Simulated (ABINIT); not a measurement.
Input of an ABINIT 10.8.3 (patched build) run:

run.abi

```
# Pseudopotentials
pp_dirpath "./"
pseudos "80_Hg_20_1.9_2.5_pbe_n_v1.0.psp8, 16_S_6_1.8_1.9_pbe_n_v1.0.psp8"

# Structure
acell 3*1.0 Angstrom
rprim
     0.0000000000     2.9949064800     2.9949064800
     2.9949064800     0.0000000000     2.9949064800
     2.9949064800     2.9949064800     0.0000000000
ntypat 2
znucl 80 16
natom 2
typat 1 2
xred
     0.0000000000     0.0000000000     0.0000000000
     0.7500000000     0.7500000000     0.7500000000
chkprim 0
chksymtnons 0
tolsym 1.0e-6

# Plane-wave basis
ecut 23.0

# k points
kptopt 1
ngkpt 6 6 6
nshiftk 1
shiftk 0.0 0.0 0.0

# Exchange and correlation
ixc 11

# Bands and occupations
nband 17
occopt 3
tsmear 0.00183747

# SCF cycle
nstep 100
tolvrs 1.0e-10

# Output
iomode 3
prtwf 0
prtden 0
prteig 0
prtebands 0
enunit 2
prtvol 2
```

Potentials or basis: SPMS NC PBE v1.0.

The run is started by

```sh
$ abinit run.abi > log 2>&1
```

(1) Estimate the band gap on the k mesh.

(2) Predict the pressure.

Answers

(1) none (metal or under the smearing width).

(2) -0.1 GPa.

Timing: the PBE single point behind this (2 atoms in its input) took 16 s (wall time) on one thread of Arm Neoverse V2. The host was shared with other jobs.
